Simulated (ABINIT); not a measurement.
# MnGaGe (P4/nmm) in ABINIT: single point with PBE

Aim: the single point of MnGaGe with PBE.

Program: ABINIT 10.8.3 (patched build). These are calculated values, not measurements. Logs are shortened: lines on timing, memory, paths and dates and some standing lists are left out, and cuts for length are marked. The log counts tension as positive stress, the text compression.

### Step 1. The structure

The structure is tetragonal, space group P4/nmm (No. 129). The conventional cell has a = 3.946 Å, b = 3.946 Å, c = 5.911 Å, α = 90.00°, β = 90.00°, γ = 90.00°. Around Ge (site symmetry 4mm) lie 5 Ga at 2.50 to 2.79 Å and 4 Mn at 2.58 Å. Around Ga (site symmetry 4mm) lie 5 Ge at 2.50 to 2.79 Å and 4 Mn at 2.64 Å. Around Mn (site symmetry -4m2) lie 4 Ge at 2.58 Å and 4 Ga at 2.64 Å and 4 Mn at 2.79 Å.

The cell is a database's computed one.

### Step 2. Single point, PBE, collinear spin, ferromagnetic start

run.abi

```
# Pseudopotentials
pp_dirpath "./"
pseudos "Ge.GGA_PBE-JTH.xml, Ga.GGA_PBE-JTH.xml, Mn.GGA_PBE-JTH.xml"

# Structure
acell 7.4567780295 7.4567780295 11.169948135
rprim
     1.0000000000     0.0000000000     0.0000000000
     0.0000000000     1.0000000000     0.0000000000
     0.0000000000     0.0000000000     1.0000000000
ntypat 3
znucl 32 31 25
natom 6
typat 1 1 2 2 3 3
xcart
     3.7283890148     0.0000000000     8.0317847163
     0.0000000000     3.7283890148     3.1381634187
     3.7283890148     0.0000000000     3.3088402262
     0.0000000000     3.7283890148     7.8611079088
     3.7283890148     3.7283890148     0.0000000000
     0.0000000000     0.0000000000     0.0000000000

# Plane-wave basis
ecut 707.496042 eV
pawecutdg 48.0
pawxcdev 0

# k points
kptopt 1
ngkpt 7 7 5
nshiftk 1
shiftk 0.0 0.0 0.0

# Exchange and correlation
ixc 11

# Bands and occupations
nband 53
occopt 3
tsmear 0.00183747

# Spin
nsppol 2
spinat
     0.0000000000     0.0000000000     0.0000000000
     0.0000000000     0.0000000000     0.0000000000
     0.0000000000     0.0000000000     0.0000000000
     0.0000000000     0.0000000000     0.0000000000
     0.0000000000     0.0000000000     5.0000000000
     0.0000000000     0.0000000000     5.0000000000

# SCF cycle
nstep 100
tolvrs 1.0e-9

# Output
iomode 3
prtwf 0
prteig 0
prtebands 0
enunit 2
prtden 1
prtvha 1
prtvclmb 1
prtpot 1
```

Potentials or basis: JTH PAW PBE v2.0.

On the command line:

```sh
$ mpirun --bind-to none -np 4 abinit run.abi > log 2>&1
```

run.abo:

```text
.Version 10.8.3 of ABINIT
 Symmetries : space group P4/n m m (#129); Bravais tP (primitive tetrag.)
================================================================================
 Values of the parameters that define the memory need of the present run
     intxc =       0    ionmov =       0      iscf =      17    lmnmax =      18
     lnmax =       6     mgfft =      54  mpssoang =       3    mqgrid =    3484
     natom =       6  nloc_mem =       2    nspden =       2   nspinor =       1
    nsppol =       2      nsym =      16    n1xccc =       1    ntypat =       3
    occopt =       3   xclevel =       2
       mpw =        3957          nfft =       69984          nkpt =          30
Pmy_natom=         2
 PAW method is used; the additional fine FFT grid is defined by:
   mgfftf=        72    nfftf =    165888
================================================================================
================================================================================

--------------------------------------------------------------------------------
------------- Echo of variables that govern the present computation ------------
--------------------------------------------------------------------------------
 -outvars: echo values of preprocessed input variables --------
            acell      7.4567780295E+00  7.4567780295E+00  1.1169948135E+01 Bohr
              amu      7.26100000E+01  6.97230000E+01  5.49380500E+01
             ecut      2.60000000E+01 Hartree
           enunit           2
              ixc          11
         kptrlatt        7    0    0      0    7    0      0    0    5
          kptrlen      5.21974462E+01
            natom           6
            nband          53
            ngfft          36      36      54
          ngfftdg          48      48      72
             nkpt          30
           nspden           2
           nsppol           2
            nstep         100
             nsym          16
           ntypat           3
           occopt           3
        pawecutdg      4.80000000E+01 Hartree
         pawxcdev           0
        prtebands           0
           prteig           0
           prtpot           1
         prtvclmb           1
           prtvha           1
            prtwf           0
          spgroup         129
           spinat      0.0000000000E+00  0.0000000000E+00  0.0000000000E+00
                       0.0000000000E+00  0.0000000000E+00  0.0000000000E+00
                       0.0000000000E+00  0.0000000000E+00  0.0000000000E+00
                       0.0000000000E+00  0.0000000000E+00  0.0000000000E+00
                       0.0000000000E+00  0.0000000000E+00  5.0000000000E+00
                       0.0000000000E+00  0.0000000000E+00  5.0000000000E+00
           tolvrs      1.00000000E-09
           tsmear      1.83747000E-03 Hartree
            typat      1  1  2  2  3  3
           useylm           1
           xangst      1.9729784987E+00  1.3229637650E-11  4.2502374319E+00
                       1.3229637650E-11  1.9729784987E+00  1.6606445641E+00
                       1.9729784987E+00  1.3229637650E-11  1.7509628410E+00
                       1.3229637650E-11  1.9729784987E+00  4.1599191550E+00
                       1.9729784987E+00  1.9729784987E+00  0.0000000000E+00
                       1.3229637650E-11  1.3229637650E-11  0.0000000000E+00
            xcart      3.7283890148E+00  2.5000391904E-11  8.0317847163E+00
                       2.5000391904E-11  3.7283890148E+00  3.1381634187E+00
                       3.7283890148E+00  2.5000391904E-11  3.3088402262E+00
                       2.5000391904E-11  3.7283890148E+00  7.8611079088E+00
                       3.7283890148E+00  3.7283890148E+00  0.0000000000E+00
                       2.5000391904E-11  2.5000391904E-11  0.0000000000E+00
             xred      5.0000000000E-01  3.3527070009E-12  7.1905300000E-01
                       3.3527070009E-12  5.0000000000E-01  2.8094700000E-01
                       5.0000000000E-01  3.3527070009E-12  2.9622700000E-01
                       3.3527070009E-12  5.0000000000E-01  7.0377300000E-01
                       5.0000000000E-01  5.0000000000E-01  0.0000000000E+00
                       3.3527070009E-12  3.3527070009E-12  0.0000000000E+00
            znucl       32.00000   31.00000   25.00000

================================================================================

 chkinp: Checking input parameters for consistency.

================================================================================
== DATASET  1 ==================================================================

--- !DatasetInfo
iteration_state: {dtset: 1, }
dimensions: {natom: 6, nkpt: 30, mband: 53, nsppol: 2, nspinor: 1, nspden: 2, mpw: 3957, }
cutoff_energies: {ecut:  26.0, pawecutdg:  48.0, }
[... 183 lines left out ...]
    2      0.00000000000000     0.00000000000000    -0.14423420338743
    3     -0.00000000000000    -0.00000000000000    -0.12009839225957
    4     -0.00000000000000    -0.00000000000000     0.12009839225957
    5      0.00000000000000     0.00000000000000    -0.00000000000000
    6      0.00000000000000     0.00000000000000    -0.00000000000000
 frms,max,avg= 6.2562972E-02 1.4423420E-01   0.000E+00  0.000E+00  0.000E+00 e/A
 length scales=  7.456778029500  7.456778029500 11.169948135000 bohr
              =  3.945956997297  3.945956997297  5.910881996000 angstroms
 Fermi (or HOMO) energy (hartree) =   0.32706   Average Vxc (hartree)=  -0.40733
 Magnetization (Bohr magneton)=  4.19790986E+00
 Total spin up =  4.40989549E+01   Total spin down =  3.99010451E+01
 Eigenvalues (hartree) for nkpt=  30  k points, SPIN UP:
 kpt#   1, nband= 53, wtk=  0.00408, kpt=  0.0000  0.0000  0.0000 (reduced coord)
  -2.62707   -2.62621   -1.48128   -1.48128   -1.47799   -1.47724   -1.47724   -1.47703
  -0.58235   -0.58216   -0.58208   -0.58192   -0.58076   -0.58076   -0.58051   -0.58051
  -0.58042   -0.58025   -0.23055   -0.22981   -0.22888   -0.22865   -0.22791   -0.22781
  -0.22781   -0.22698   -0.22685   -0.22685   -0.13072   -0.01390    0.08398    0.11331
   0.18817    0.18817    0.21955    0.22357    0.22357    0.22926    0.25485    0.26434
   0.26927    0.26927    0.28572    0.30084    0.33123    0.41672    0.41672    0.45571
   0.45946    0.49964    0.49964    0.50547    0.51339
      occupation numbers for kpt#   1
   1.00000    1.00000    1.00000    1.00000    1.00000    1.00000    1.00000    1.00000
   1.00000    1.00000    1.00000    1.00000    1.00000    1.00000    1.00000    1.00000
   1.00000    1.00000    1.00000    1.00000    1.00000    1.00000    1.00000    1.00000
   1.00000    1.00000    1.00000    1.00000    1.00000    1.00000    1.00000    1.00000
   1.00000    1.00000    1.00000    1.00000    1.00000    1.00000    1.00000    1.00000
   1.00000    1.00000    1.00000    1.00000    0.09326    0.00000    0.00000    0.00000
   0.00000    0.00000    0.00000    0.00000    0.00000
 prteigrs : prtvol=0 or 1, do not print more k-points.

 Eigenvalues (hartree) for nkpt=  30  k points, SPIN DOWN:
 kpt#   1, nband= 53, wtk=  0.00408, kpt=  0.0000  0.0000  0.0000 (reduced coord)
  -2.53979   -2.53886   -1.39628   -1.39628   -1.39243   -1.39177   -1.39177   -1.39134
  -0.58272   -0.58271   -0.58256   -0.58252   -0.58117   -0.58117   -0.58102   -0.58093
  -0.58093   -0.58084   -0.23115   -0.22980   -0.22914   -0.22889   -0.22840   -0.22798
  -0.22798   -0.22752   -0.22700   -0.22700   -0.13082   -0.01561    0.09101    0.13557
   0.22349    0.22349    0.22735    0.22735    0.24942    0.26082    0.29737    0.30865
   0.31602    0.34722    0.34722    0.38672    0.38807    0.45345    0.45345    0.48509
   0.49003    0.50774    0.50774    0.51413    0.53275
      occupation numbers for kpt#   1
   1.00000    1.00000    1.00000    1.00000    1.00000    1.00000    1.00000    1.00000
   1.00000    1.00000    1.00000    1.00000    1.00000    1.00000    1.00000    1.00000
   1.00000    1.00000    1.00000    1.00000    1.00000    1.00000    1.00000    1.00000
   1.00000    1.00000    1.00000    1.00000    1.00000    1.00000    1.00000    1.00000
   1.00000    1.00000    1.00000    1.00000    1.00000    1.00000    1.00000    0.99996
   0.99754    0.00002    0.00002    0.00000    0.00000    0.00000    0.00000    0.00000
   0.00000    0.00000    0.00000    0.00000    0.00000
 prteigrs : prtvol=0 or 1, do not print more k-points.

 Fermi (or HOMO) energy (eV) =   8.89963   Average Vxc (eV)= -11.08408
 Eigenvalues (   eV  ) for nkpt=  30  k points, SPIN UP:
 kpt#   1, nband= 53, wtk=  0.00408, kpt=  0.0000  0.0000  0.0000 (reduced coord)
 -71.48618  -71.46291  -40.30778  -40.30778  -40.21814  -40.19786  -40.19786  -40.19197
 -15.84664  -15.84143  -15.83914  -15.83477  -15.80332  -15.80332  -15.79656  -15.79656
 -15.79417  -15.78932   -6.27360   -6.25358   -6.22821   -6.22199   -6.20175   -6.19909
  -6.19909   -6.17645   -6.17299   -6.17299   -3.55716   -0.37832    2.28523    3.08321
   5.12047    5.12047    5.97422    6.08376    6.08376    6.23854    6.93489    7.19307
   7.32722    7.32722    7.77493    8.18616    9.01335   11.33956   11.33956   12.40044
  12.50262   13.59594   13.59594   13.75445   13.96992
 prteigrs : prtvol=0 or 1, do not print more k-points.

 Eigenvalues (   eV  ) for nkpt=  30  k points, SPIN DOWN:
 kpt#   1, nband= 53, wtk=  0.00408, kpt=  0.0000  0.0000  0.0000 (reduced coord)
 -69.11134  -69.08595  -37.99482  -37.99482  -37.89000  -37.87192  -37.87192  -37.86029
 -15.85659  -15.85646  -15.85220  -15.85118  -15.81454  -15.81454  -15.81045  -15.80778
 -15.80778  -15.80556   -6.28989   -6.25324   -6.23533   -6.22844   -6.21520   -6.20356
  -6.20356   -6.19125   -6.17698   -6.17698   -3.55990   -0.42488    2.47651    3.68894
   6.08138    6.08138    6.18661    6.18661    6.78717    7.09737    8.09177    8.39872
   8.59930    9.44832    9.44832   10.52324   10.55999   12.33895   12.33895   13.20000
  13.33439   13.81638   13.81638   13.99011   14.49685
 prteigrs : prtvol=0 or 1, do not print more k-points.

--- !EnergyTerms
iteration_state     : {dtset: 1, }
comment             : Components of total free energy in Hartree
kinetic             :  4.86083525656786E+01
hartree             :  1.28735075227484E+02
xc                  : -1.54475025986874E+01
Ewald energy        : -3.48311227853800E+02
psp_core            :  1.99413587530080E+01
local_psp           : -3.70843207336804E+02
PAW spherical_terms : -2.16599605834502E+01
internal            : -5.58977111826571E+02
'-kT*entropy'       : -9.33251821898165E-04
total_energy        : -5.58978045078393E+02
total_energy_eV     : -1.52105674876515E+04
...

--- !EnergyTermsDC
iteration_state     : {dtset: 1, }
comment             : '"Double-counting" decomposition of free energy'
band_energy         : -3.88327255995116E+01
Ewald energy        : -3.48311227853800E+02
psp_core            :  1.99413587530080E+01
xc_dc               : -1.24374083560227E+02
PAW spherical_terms : -6.74004310888442E+01
internal            : -5.58977109349375E+02
'-kT*entropy'       : -9.33251821898165E-04
total_energy_dc     : -5.58978042601197E+02
total_energy_dc_eV  : -1.52105674202436E+04
...

--- !EnergyTermsWithPAWCore
iteration_state     : {dtset: 1, }
comment             : 'Components of total free energy, including PAW core contributions'
Total energy        : -1.04033867052464E+04
Total energy DC     : -1.04033867027692E+04
Total energy (eV)   : -2.83090573902765E+05
Total energy DC (eV): -2.83090573835357E+05
...

 Cartesian components of stress tensor (hartree/bohr^3)
  sigma(1 1)=  1.50373905E-05  sigma(3 2)=  0.00000000E+00
  sigma(2 2)=  1.50373905E-05  sigma(3 1)=  0.00000000E+00
  sigma(3 3)=  1.71409734E-05  sigma(2 1)=  0.00000000E+00

-Cartesian components of stress tensor (GPa)         [Pressure= -4.6305E-01 GPa]
- sigma(1 1)=  4.42415304E-01  sigma(3 2)=  0.00000000E+00
- sigma(2 2)=  4.42415304E-01  sigma(3 1)=  0.00000000E+00
- sigma(3 3)=  5.04304850E-01  sigma(2 1)=  0.00000000E+00

== END DATASET(S) ==============================================================
================================================================================

 -outvars: echo values of variables after computation  --------
            acell      7.4567780295E+00  7.4567780295E+00  1.1169948135E+01 Bohr
           etotal     -5.5897804260E+02
            fcart      1.4105482772E-31  1.8072649802E-31  2.8049086777E-03
                       1.4105482772E-31  1.8072649802E-31 -2.8049086777E-03
                      -2.8210965544E-31 -2.4243798514E-31 -2.3355418806E-03
                      -7.0527413860E-31 -6.9205024850E-31  2.3355418806E-03
                       5.6421931088E-31  1.8072649802E-31 -7.2280144832E-20
                       1.4105482772E-31  3.9230873960E-31 -7.2280144832E-20
           strten      1.5037390533E-05  1.5037390533E-05  1.7140973445E-05
                       0.0000000000E+00  0.0000000000E+00  0.0000000000E+00
           xangst      1.9729784987E+00  1.3229637650E-11  4.2502374319E+00
                       1.3229637650E-11  1.9729784987E+00  1.6606445641E+00
                       1.9729784987E+00  1.3229637650E-11  1.7509628410E+00
                       1.3229637650E-11  1.9729784987E+00  4.1599191550E+00
                       1.9729784987E+00  1.9729784987E+00  0.0000000000E+00
                       1.3229637650E-11  1.3229637650E-11  0.0000000000E+00
             xred      5.0000000000E-01  3.3527070009E-12  7.1905300000E-01
                       3.3527070009E-12  5.0000000000E-01  2.8094700000E-01
                       5.0000000000E-01  3.3527070009E-12  2.9622700000E-01
                       3.3527070009E-12  5.0000000000E-01  7.0377300000E-01
                       5.0000000000E-01  5.0000000000E-01  0.0000000000E+00
                       3.3527070009E-12  3.3527070009E-12  0.0000000000E+00
 Calculation completed.
```

Run time: 4.5 min. Hardware: 4 MPI ranks of Arm Neoverse V2, shared host; peak memory 1 GiB.

What came out:

* Free energy: -15210.5674 eV
* Pressure: -0.5 GPa
* Largest force: 0.144 eV/Å
* Band gap on the k mesh: none (metal or under the smearing width)
* Net moment: 4.20 μB per cell
* Site moments: Ge -0.07; Ga -0.03; Mn +2.14 μB
* Valence electrons inside the program's atomic spheres: Ge 12.37; Ga 11.06; Mn 13.25

Forces in eV/Å, atoms in the order of the input:
```
Ge   0.000  0.000  0.144
Ge   0.000  0.000 -0.144
Ga   0.000  0.000 -0.120
Ga   0.000  0.000  0.120
Mn   0.000  0.000  0.000
Mn   0.000  0.000  0.000
```

Levels at points of the mesh, in eV from the Fermi level:
Spin up:
| k point | band 42 | band 43 | band 44 | band 45 | band 46 | band 47 |
| --- | --- | --- | --- | --- | --- | --- |
| (0.00, 0.00, 0.00) | -1.57 | -1.12 | -0.71 | 0.11 | 2.44 | 2.44 |
Spin down:
| k point | band 36 | band 37 | band 38 | band 39 | band 40 | band 41 | band 42 | band 43 | band 44 | band 45 |
| --- | --- | --- | --- | --- | --- | --- | --- | --- | --- | --- |
| (0.00, 0.00, 0.00) | -2.71 | -2.11 | -1.80 | -0.81 | -0.50 | -0.30 | 0.55 | 0.55 | 1.62 | 1.66 |
